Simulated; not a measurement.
## Hg₄Pt on a mismatched substrate

These are results of DFT PBEsol, scalar-relativistic, plane waves, PAW, not measurements. Run with 420 eV cutoff, 6×6×6 k-mesh, Gaussian smearing of 0.10 eV, no spin polarisation.

The relaxed crystal:

```xyz
10
Lattice="6.2289 0.0000 0.0000 0.0000 6.2289 0.0000 0.0000 0.0000 6.2289" Properties=species:S:1:pos:R:3 pbc="T T T"
Hg    1.5572    1.5572    1.5572
Hg    4.6717    1.5572    1.5572
Hg    1.5572    1.5572    4.6717
Hg    1.5572    4.6717    1.5572
Hg    4.6717    4.6717    4.6717
Hg    1.5572    4.6717    4.6717
Hg    4.6717    4.6717    1.5572
Hg    4.6717    1.5572    4.6717
Pt    0.0000    0.0000    0.0000
Pt    3.1144    3.1144    3.1144
```

The a-b plane is strained alike in both directions, as on a substrate, while c and the atoms relax within the symmetry that the strain leaves. Stress is positive in compression; energies are free energies at the smearing used, per atom. In a metal the modulus and the response of c depend on the k mesh and the smearing, and in simple metals such as Al they can be off by tens of per cent.

Spin–orbit coupling is left out, which can shift energies with elements as heavy as these.

```tsv
strain (%)	c (Å)	σ in plane (GPa)	ΔE (meV/atom)
-3.0	6.4918	2.64	11.59
-2.0	6.3996	1.70	4.99
-1.0	6.3112	0.81	1.19
+0.0	6.2289	-0.06	0.00
+1.0	6.1462	-0.86	1.30
+2.0	6.0749	-1.73	5.16
```

Task: Get the biaxial modulus twice, from the stresses and from the energies of the innermost pair.

Result: From stress: M = −Δσ/Δε = (0.81 − (-0.86)) / 0.020 = 83 GPa. Two in-plane directions each store σε/2, so the energy density is Mε²: M = (mean ΔE)/(V ε²) = 1.25 meV / (24.167 Å³ × 0.010²) × 0.16022 GPa Å³/meV = 83 GPa. The two agree.

Task: How well does Mε², with M from the stresses, predict the outermost points?

Result: 11.3 meV predicted against 11.6 computed at -3.0 %; 5.0 meV predicted against 5.2 computed at +2.0 %. The departures hold terms beyond second order and the noise of the energies.

Task: How does c respond, and up to what thickness can a film with 1 % or 2 % misfit stay coherent on a thick substrate?

Result: c answers with ε_c = −1.32 ε. In an isotropic solid that ratio is 2ν/(1 − ν), so ν = r/(2 + r) = 0.40. A film of thickness h stores Mε²h per area, 8.3 mJ/m² per nm at 1 %. The Matthews–Blakeslee balance for pure edge misfit dislocations, h = b/(8πf(1 + ν)) × (ln(h/b) + 1), with b taken as the in-plane vector a = 6.23 Å, solved by iteration, gives 5.7 nm at f = 1 % and 1.9 nm at 2 %. This is an isotropic estimate in which the moduli cancel; the real Burgers vector, glide system, anisotropy and slow kinetics can shift it by a factor of a few, mostly upward.

Wall time of the runs with 10 atoms in the input, where recorded: PBEsol single point, 36 s on one thread of Intel Xeon Platinum 8488C (Sapphire Rapids); PBEsol cell relaxation (5 runs), 4 to 5.5 min each on one thread of Arm Neoverse V2. Launch command: `dft run input.yaml --threads 1 --pin off --max-ram 2560MiB --backend cpu --events-out ev --progress --plain --runs-dir out`. This isn't a like-for-like benchmark. The hosts were shared, so the times are rough. The program was a development build.
